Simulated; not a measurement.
# SiO2 (Cristobalite) (P4_12_12): relaxation of cell and atoms with RPBE

Aim: the relaxation of cell and atoms of SiO2 (Cristobalite) with RPBE.

All numbers are computed with an electronic-structure code; they aren't measurements. Logs are shortened: lines on timing, memory, paths and dates and some standing lists are left out, and cuts for length are marked.

## 1. Starting point

Symmetry: P4_12_12, No. 92, tetragonal system. Conventional cell: a = 4.982 Å, b = 4.982 Å, c = 6.963 Å, α = 90.00°, β = 90.00°, γ = 90.00°. Around Si (site symmetry 2) lie 4 O at 1.60 to 1.61 Å. O (site symmetry 1) is surrounded by 2 Si at 1.60 to 1.61 Å.

## 2. Relaxation of cell and atoms, RPBE

File input.yaml:

```yaml
crystal:
  lattice:
    - [4.982, 0.0, 0.0]
    - [0.0, 4.982, 0.0]
    - [0.0, 0.0, 6.963]
  atoms:
    - { symbol: Si, position: [0.79897, 0.20103, 0.75] }
    - { symbol: Si, position: [0.70103, 0.70103, 0.5] }
    - { symbol: Si, position: [0.20103, 0.79897, 0.25] }
    - { symbol: Si, position: [0.29897, 0.29897, 0.0] }
    - { symbol: O, position: [0.10347, 0.23989, 0.82187] }
    - { symbol: O, position: [0.26011, 0.60347, 0.07187] }
    - { symbol: O, position: [0.89653, 0.76011, 0.32187] }
    - { symbol: O, position: [0.73989, 0.39653, 0.57187] }
    - { symbol: O, position: [0.60347, 0.26011, 0.92813] }
    - { symbol: O, position: [0.76011, 0.89653, 0.67813] }
    - { symbol: O, position: [0.39653, 0.73989, 0.42813] }
    - { symbol: O, position: [0.23989, 0.10347, 0.17813] }
hamiltonian:
  xc: rpbe
  pseudopotentials: { kind: paw }
kpoints:
  mp_grid: { grid: [6, 6, 4] }
scf:
  occupations: { method: fermi_dirac, width: 0.05 }
output:
  forces: true
  stress: true
  eigenvalues: true
relax:
  f_tol: 0.01
  max_steps: 40
  cell: { stress_tol: 0.05 }
```

Potentials or basis: built-in PAW.

Command:

```
> dft run input.yaml --threads 4 --pin off --max-ram 11264MiB --backend cpu --events-out ev --progress --plain --runs-dir out
```

The program printed:

```text
Warning: RAYON_NUM_THREADS=4 ignored (pool sized by the plan → 4); use --threads N
Engine: dft, aarch64-unknown-linux-gnu
Pseudopotentials: kind: paw
Pseudopotential: Si, paw, valence charge 4, recommended cutoff 420 eV (normal), Si.paw
Pseudopotential: O, paw, valence charge 6, recommended cutoff 420 eV (normal), O.paw
Functional definition: RPBE
  parameter kappa = 0.804
  parameter beta = 0.06672455060314922
  exchange = rpbe_x(kappa = kappa, mu = beta*pi^2/3)
  correlation = pbe_c(beta = beta)
Crystal: 12 atoms, lattice volume = 172.824 Å³
Basis set: ecut = 420 eV, 3387 PW (Γ), exchange–correlation on 72×72×96 points (8 copies of the dense FFT grid, shifted against one another)
Bands: 44, of which v1, the nominal top of the filled ones, is band 32 counted from 1 (31 counted from 0)
Symmetry: 8 space group operations
Space group: P41212 (ITA 92), of the structure as read, at distance tolerance 5.6e-5 Å
k-points: 30 of 144 (time reversal used)
Non-local potential: Si, projectors of the file, l = 0: 2, l = 1: 2, l = 2: 2
Non-local potential: O, projectors of the file, l = 0: 2, l = 1: 2, l = 2: 1
PAW form: soft (Blöchl's): semilocal exchange-correlation on the pseudo side does not see the compensation charge
PAW frozen core: Si, regenerated for the run's functional, and the local potential with it (the file was generated under x = pbe(κ = 0.804, μ = 0.2195149727645171), c = pbe(β = 0.06672455060314922))
PAW frozen core: O, regenerated for the run's functional, and the local potential with it (the file was generated under x = pbe(κ = 0.804, μ = 0.2195149727645171), c = pbe(β = 0.06672455060314922))
PAW one-centre angular grid: Si, 110 points (default); XC on 64 Gauss nodes
PAW one-centre angular grid: O, 110 points (default); XC on 64 Gauss nodes
Initial density: superposition of atomic densities (neutral atoms: chi_scale 0, normalization atom), corrected by the library's trained network
Initial wavefunctions: pseudopotential atomic-orbital guess
Functional: x = rpbe, c = pbe(β = 0.06672455060314922)
SCF iter   1: F=—  HF=-7122.669314 eV  |F-HF|=—  |Δ(HF+E_count)|=         —  Δρ=3.05e-3  dr2=1.38e-2  ethr=1.77e-3  ⟨swp⟩=6.9  Hψ=6993  notcnv=0  defer=40
preconditioner: auto → Resta (q_TF=auto, 2.312 Å⁻¹)  ε∞=2.8  [insulator: Δε(μ)=6.001 eV  Ē_g=17.018 eV  σ=0.050 eV  W_gap=1.00  n_scr=36 (ndim 8)  ℏωp=22.6 eV  f_vac=0.232  D(μ)=0.00/eV (n_scr^D=0)  ε∞_Penn≈2.8]
SCF iter   2: F=—  HF=-7122.670126 eV  |F-HF|=—  |Δ(HF+E_count)|=   8.12e-4  Δρ=1.61e-3  dr2=2.11e-3  ethr=2.15e-5  ⟨swp⟩=2.1  Hψ=2437  notcnv=0  defer=118
SCF iter   3: F=—  HF=-7122.671150 eV  |F-HF|=—  |Δ(HF+E_count)|=   1.02e-3  Δρ=4.88e-4  dr2=3.72e-4  ethr=3.30e-6  ⟨swp⟩=1.0  Hψ=1153  notcnv=0  defer=118
SCF iter   4: F=—  HF=-7122.671222 eV  |F-HF|=—  |Δ(HF+E_count)|=   7.22e-5  Δρ=7.76e-5  dr2=1.16e-5  ethr=5.81e-7  ⟨swp⟩=2.5  Hψ=2125  notcnv=0  defer=118
SCF iter   5: F=—  HF=-7122.671911 eV  |F-HF|=—  |Δ(HF+E_count)|=   6.89e-4  Δρ=1.30e-5  dr2=2.33e-7  ethr=1.82e-8  ⟨swp⟩=2.0  Hψ=2043  notcnv=0  defer=118
SCF iter   6: F=-7122.671911 eV  HF=-7122.671911 eV  |F-HF|=7.68e-9  |Δ(HF+E_count)|=   2.06e-8  Δρ=2.32e-6  dr2=6.56e-9  ethr=1.56e-10  ⟨swp⟩=12.4  Hψ=6831  notcnv=0
SCF 1 converged in 6 iterations: F = -7122.671911 eV  dr2 = 6.56e-9
relax step   1: F+E_penalty+E_count = -7122.67191118 eV  Δ(F+E_penalty+E_count) = +0.000e0 eV  max|allowed force component| = 5.086e-1 eV/Å  Δτ_max = 0.0000 Å  P = +9.118 GPa  Ω = 172.824 Å³  (6 SCF iters, dr2 threshold 1.00e-7 eV, accepted)
Crystal: 12 atoms, lattice volume = 177.998 Å³
[... 101 lines left out ...]
SCF iter   1: F=—  HF=-7122.951572 eV  |F-HF|=—  |Δ(HF+E_count)|=         —  Δρ=2.23e-4  dr2=9.15e-6  ethr=1.50e-7  ⟨swp⟩=4.1  Hψ=10827  notcnv=0
preconditioner: auto → Resta (q_TF=auto, 2.277 Å⁻¹)  ε∞=2.7  [insulator: Δε(μ)=5.545 eV  Ē_g=16.426 eV  σ=0.050 eV  W_gap=1.00  n_scr=36 (ndim 8)  ℏωp=21.6 eV  f_vac=0.272  D(μ)=0.00/eV (n_scr^D=0)  ε∞_Penn≈2.7]
SCF iter   2: F=—  HF=-7122.953195 eV  |F-HF|=—  |Δ(HF+E_count)|=   1.62e-3  Δρ=1.08e-4  dr2=1.90e-6  ethr=1.43e-8  ⟨swp⟩=2.8  Hψ=2656  notcnv=0
SCF iter   3: F=—  HF=-7122.954116 eV  |F-HF|=—  |Δ(HF+E_count)|=   9.21e-4  Δρ=2.13e-5  dr2=1.07e-7  ethr=2.96e-9  ⟨swp⟩=2.6  Hψ=2317  notcnv=0
SCF iter   4: F=—  HF=-7122.954148 eV  |F-HF|=—  |Δ(HF+E_count)|=   3.22e-5  Δρ=3.00e-6  dr2=9.97e-9  ethr=1.68e-10  ⟨swp⟩=2.0  Hψ=2280  notcnv=0
SCF iter   5: F=—  HF=-7122.954148 eV  |F-HF|=—  |Δ(HF+E_count)|=   3.34e-9  Δρ=5.33e-7  dr2=1.01e-9  ethr=1.56e-11  ⟨swp⟩=2.0  Hψ=2040  notcnv=0
SCF iter   6: F=-7122.954148 eV  HF=-7122.954148 eV  |F-HF|=3.07e-10  |Δ(HF+E_count)|=   2.48e-9  Δρ=1.36e-7  dr2=5.51e-11  ethr=1.00e-12  ⟨swp⟩=7.3  Hψ=5858  notcnv=0
SCF 10 converged in 6 iterations: F = -7122.954148 eV  dr2 = 5.51e-11
relax step  10: F+E_penalty+E_count = -7122.95414783 eV  Δ(F+E_penalty+E_count) = -1.349e-2 eV  max|allowed force component| = 1.387e-3 eV/Å  Δτ_max = 0.0000 Å  P = +0.023 GPa  Ω = 189.309 Å³  stress off target by 2.91e-2 GPa  SCF on the basis re-selected at this cell (its energy is not comparable with the rows above)  (6 SCF iters)
basis re-selected at this cell: Δ(F+E_penalty+E_count) = -1.349e-2 eV, ΔP = +0.052 GPa vs the last step (what re-selecting the basis moved, of the pressure what is left beyond the Pulay correction that the steps carried, after the strain that the cell walked since its last selection, with what the two solves' SCF thresholds leave and, on support functions, any second-order correction that the steps lacked; it is no measure of the basis error at this ecutwfc). This SCF's stress stands 2.91e-2 GPa from its target on what of the cell is left free (relax.cell.stress_tol is 5.00e-2 GPa) and its largest allowed force component is 1.39e-3 eV/Å (relax.f_tol is 1.00e-2 eV/Å): within both
SCF converged after 6 iterations
Free energy (F): -7122.954148 eV
Harris-Foulkes:  -7122.954148 eV  (|F-HF|=3.07e-10)
Internal energy: -7122.954148 eV  (E = F + TS)
E sigma→0 (E₀):  -7122.954148 eV
Fermi energy:    3.618853 eV
--- Per-component energies (eV) ---
  E_band       = -388.545286
  E_kinetic    = 1605.729525
  E_local      = -4761.607704  (includes V_loc(G=0)·N_el)
  E_nonlocal   = 468.772059
  E_hartree    = 1772.623996
  E_xc         = -819.154784
  E_vxc        = -947.297323  (∫ρ·V_xc dr)
  E_paw        = -3346.322726  (= ΣΔE_a)
  E_vpaw       = -299.409958  (= ΣTr[D̂ρ^β])
  E_aug_tail   = 0.020450  (compensation charges beyond the density's cutoff)
  E_ewald      = -2042.751821
  E_core_change = -0.263143  (= ΣΔE_core)
  E_smearing   = -0.000000  (= −TS)
  E_closure    = -0.000000  (closes the sum)
  Σ components = -7122.954148   (vs F -7122.954148, Δ=0.00e0)
--- Forces (eV/Å), atoms counted from 1 ---
  atom   1  Si    -0.00127186     0.00127186    -0.00000000
  atom   2  Si     0.00127186     0.00127186     0.00000000
  atom   3  Si     0.00127186    -0.00127186    -0.00000000
  atom   4  Si    -0.00127186    -0.00127186     0.00000000
  atom   5  O     -0.00018964     0.00000160     0.00138659
  atom   6  O     -0.00000160    -0.00018964     0.00138659
  atom   7  O      0.00018964    -0.00000160     0.00138659
  atom   8  O      0.00000160     0.00018964     0.00138659
  atom   9  O     -0.00018964    -0.00000160    -0.00138659
  atom  10  O     -0.00000160     0.00018964    -0.00138659
  atom  11  O      0.00018964     0.00000160    -0.00138659
  atom  12  O      0.00000160    -0.00018964    -0.00138659
  max |Σ_I F_I| component: 5.55e-17 eV/Å
--- Stress (GPa, compression-positive) ---
        0.020446      -0.000000       0.000000
       -0.000000       0.020446       0.000000
        0.000000       0.000000       0.029131
  P = ⅓ Tr σ = 0.0233 GPa (0.233 kbar)
--- Band table (eV; the first three rows and the last of 30) ---
  k-point 0: bands = ["-18.4904", "-17.6583", "-17.6583", "-16.5726", "-16.5532", "-16.5526", "-16.5375", "-16.5375", "-8.7011", "-6.5941", "-6.5941", "-4.8537", "-4.7963", "-4.7963", "-4.3480", "-4.2231", "-1.9496", "-1.9496", "-1.9287", "-1.4680", "-1.4393", "-1.1861", "-1.0026", "-0.9541", "-0.9541", "-0.4541", "-0.4541", "-0.2920", "0.1461", "0.5697", "0.5697", "0.8002", "6.3558", "9.5182", "9.5182", "9.6330", "9.6330", "10.0716", "10.3008", "11.5043", "11.5043", "11.7919", "11.8393", "11.9386"]
  k-point 1: bands = ["-18.4325", "-17.9972", "-17.2849", "-16.6706", "-16.5511", "-16.5498", "-16.5404", "-16.5391", "-8.5286", "-7.3664", "-5.8635", "-4.9618", "-4.7615", "-4.7064", "-4.4357", "-4.3157", "-1.9187", "-1.8869", "-1.8522", "-1.4136", "-1.3683", "-1.1649", "-1.1507", "-1.0105", "-0.9888", "-0.8468", "-0.1679", "-0.0180", "0.1966", "0.4063", "0.5202", "0.6920", "6.6772", "8.5979", "9.6837", "9.8878", "10.1681", "10.2128", "10.2163", "11.1546", "11.1619", "11.5495", "11.7701", "12.1515"]
  k-point 2: bands = ["-18.2635", "-18.2635", "-16.9317", "-16.9317", "-16.5460", "-16.5460", "-16.5442", "-16.5442", "-8.0513", "-8.0513", "-5.2971", "-5.2971", "-4.6170", "-4.6170", "-4.5200", "-4.5200", "-1.8651", "-1.8651", "-1.5939", "-1.5939", "-1.1981", "-1.1981", "-1.1038", "-1.1038", "-1.0841", "-1.0841", "0.1068", "0.1068", "0.3240", "0.3240", "0.4145", "0.4145", "7.5167", "7.5167", "10.0926", "10.0926", "10.2233", "10.2233", "10.7050", "10.7050", "10.8548", "10.8548", "12.1083", "12.1083"]
  k-point 29: bands = ["-17.6382", "-17.6382", "-17.6382", "-17.6382", "-16.5855", "-16.5855", "-16.5855", "-16.5855", "-6.6139", "-6.6139", "-6.6139", "-6.6139", "-4.2603", "-4.2603", "-4.2603", "-4.2603", "-2.0113", "-2.0113", "-2.0113", "-2.0113", "-1.3106", "-1.3106", "-1.3106", "-1.3106", "-0.5020", "-0.5020", "-0.5020", "-0.5020", "0.1573", "0.1573", "0.1573", "0.1573", "9.8247", "9.8247", "9.8247", "9.8247", "10.3197", "10.3197", "10.3197", "10.3197", "11.1064", "11.1064", "11.1064", "11.1064"]
--- Relaxed structure (8 steps of the walk, 8 accepted, 2 SCFs on fresh bases) ---
  F+E_penalty+E_count = -7122.95414783 eV   max|allowed force component| = 1.387e-3 eV/Å   (the final SCF, on the basis selected at the relaxed cell)
  cell:  # Å, volume = 189.3087 Å³
    - [5.135234724219036, 2.325466192464396e-33, -8.538069278044608e-18]
    - [1.6364391724749457e-33, 5.135234724219036, -6.896280795519306e-34]
    - [-1.1933074344244202e-17, -9.638303256083209e-34, 7.178768639989414]
  atoms:
    - { symbol: Si, position: [0.790555710465135, 0.20944428953486502, 0.7499999999999999] }
    - { symbol: Si, position: [0.7094442895348652, 0.7094442895348652, 0.49999999999999994] }
    - { symbol: Si, position: [0.20944428953486502, 0.790555710465135, 0.24999999999999997] }
    - { symbol: Si, position: [0.290555710465135, 0.290555710465135, 5.291280653996907e-20] }
    - { symbol: O, position: [0.08705668041886903, 0.24231026857038396, 0.8287751487064815] }
    - { symbol: O, position: [0.25768973142961604, 0.5870566804188689, 0.07877514870648168] }
    - { symbol: O, position: [0.912943319581131, 0.7576897314296159, 0.3287751487064817] }
    - { symbol: O, position: [0.7423102685703841, 0.412943319581131, 0.5787751487064815] }
    - { symbol: O, position: [0.5870566804188689, 0.25768973142961604, 0.9212248512935182] }
    - { symbol: O, position: [0.7576897314296159, 0.912943319581131, 0.6712248512935182] }
    - { symbol: O, position: [0.412943319581131, 0.7423102685703841, 0.42122485129351817] }
    - { symbol: O, position: [0.24231026857038396, 0.08705668041886903, 0.17122485129351828] }
```

Wall time 61 s (4 threads of Arm Neoverse V2, shared host); peak memory 0.56 GiB.

Results:

```yaml
Free_energy: -7122.9541 eV
Relaxed_volume: 15.78 Å³/atom
Relaxed_cell: a = 5.135 Å, b = 5.135 Å, c = 7.179 Å, α = 90.00°, β = 90.00°, γ = 90.00°
Space_group_after_relaxing_to_0.05_Å: P4_12_12 (No. 92)
Energy_gained_by_relaxing: 23.5 meV/atom
Ionic_steps: 10
Pressure_after_relaxing: 0.0 GPa
Band_gap_on_the_k_mesh: 5.56 eV, direct
```

The path:
```csv
step,energy change (eV),largest force (eV/Å),volume (Å³)
1,0.0000,0.5452,172.82
2,-0.1728,0.2652,178.00
3,-0.2260,0.0216,183.64
4,-0.2251,0.0051,184.23
5,-0.2234,0.0105,184.95
6,-0.2750,0.0103,184.95
7,-0.2729,0.0043,187.68
8,-0.2701,0.0143,188.79
9,-0.2687,0.0018,189.31
10,-0.2822,0.0018,189.31
```

Final structure:
```xyz
12
Lattice="5.1352 0.0000 0.0000 0.0000 5.1352 0.0000 0.0000 0.0000 7.1788" Properties=species:S:1:pos:R:3 pbc="T T T"
Si    4.0597    1.0755    5.3841
Si    3.6432    3.6432    3.5894
Si    1.0755    4.0597    1.7947
Si    1.4921    1.4921    0.0000
O     0.4471    1.2443    5.9496
O     1.3233    3.0147    0.5655
O     4.6882    3.8909    2.3602
O     3.8119    2.1206    4.1549
O     3.0147    1.3233    6.6133
O     3.8909    4.6882    4.8186
O     2.1206    3.8119    3.0239
O     1.2443    0.4471    1.2292
```

Levels at points of the mesh, in eV from the valence-band top:
```csv
k point,band 28,band 29,band 30,band 31,band 32,band 33,band 34,band 35,band 36,band 37
"(0.00, 0.00, 0.00)",-1.09,-0.65,-0.23,-0.23,0.00,5.56,8.72,8.72,8.83,8.83
"(0.00, 0.00, -0.50)",-0.69,-0.48,-0.48,-0.39,-0.39,6.72,6.72,9.29,9.29,9.42
"(0.00, -0.50, 0.00)",-1.00,-0.62,-0.62,-0.43,-0.43,7.48,7.48,9.16,9.16,9.40
"(0.00, -0.50, -0.50)",-0.95,-0.90,-0.90,-0.15,-0.15,7.64,7.64,8.76,8.76,9.18
"(-0.50, -0.50, 0.00)",-1.29,-0.58,-0.58,-0.55,-0.55,8.52,8.52,8.57,8.57,9.82
"(-0.50, -0.50, -0.50)",-1.30,-0.64,-0.64,-0.64,-0.64,9.02,9.02,9.02,9.02,9.52
```

Caveat: the plane-wave basis is chosen anew once the cell has moved, so the energies of steps on either side of that aren't comparable; the pressure holds a Pulay correction of +0.4 GPa for the finite cutoff; the PAW data sets come from PBE, with cores solved anew for the run's functional, which leaves a small shift of forces and pressure. RPBE and its kin give volumes clearly too large for solids.
